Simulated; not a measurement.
LaTe:

```
CELL_PARAMETERS angstrom
0.00000 3.21800 3.21800
3.21800 0.00000 3.21800
3.21800 3.21800 0.00000
ATOMIC_POSITIONS crystal
La 0.00000 0.00000 0.00000
Te 0.50000 0.50000 0.50000
```

| Property | Result |
| --- | --- |
| Program | unnamed code |
| Task | relaxation of cell and atoms |
| Functional | PBE-LYP |
| Potentials or basis | all-electron LAPW, scalar-relativistic |
| Basis error allowed | 0.001 eV/atom |
| k mesh | 7 × 7 × 7 |
| Occupations | fermi-dirac, width 0.1 eV |
| Spin | collinear spin, random start, moments held on the sites |
| Starting moments | [0.04, 0.0] μB |

At the start: volume 33.32 Å³/atom.

Problem. Where does the relaxation end?

Solution. Over 5 steps the energy falls by 48.6 meV/atom and the volume is 36.54 Å³/atom (+9.6 %); space group Fm-3m (No. 225, to 0.05 Å); moment 0.06 μB per cell.

Step by step:
| step | energy change (eV) | largest force (eV/Å) | volume (Å³) |
| --- | --- | --- | --- |
| 1 | 0.0000 | 0.0000 | 66.65 |
| 2 | -0.0724 | 0.0000 | 76.88 |
| 3 | -0.0965 | 0.0000 | 73.73 |
| 4 | -0.0971 | 0.0000 | 73.07 |
| 5 | -0.0971 | 0.0000 | 73.07 |

Final structure:
```
La Te
1.0
     0.00000    3.31822    3.31822
     3.31822    0.00000    3.31822
     3.31822    3.31822    0.00000
La Te
1 1
Direct
  0.00000 0.00000 0.00000
  0.50000 0.50000 0.50000
```

Caveat: the SCF stop doesn't bound the stress; each atom's moment is held at its typed value, so this isn't a free magnetic state.

The PBE-LYP cell relaxation behind this (2 atoms in its input) needed 60 s (wall time) on 2 threads of Intel Xeon Platinum 8259CL (Skylake/Cascade Lake), with a peak memory of 0.49 GiB. Command: `dft run input.yaml --threads 2 --pin off --max-ram 6144MiB --backend cpu --events-out ev --progress --plain --runs-dir out`. The host was shared, and the program was a development build.
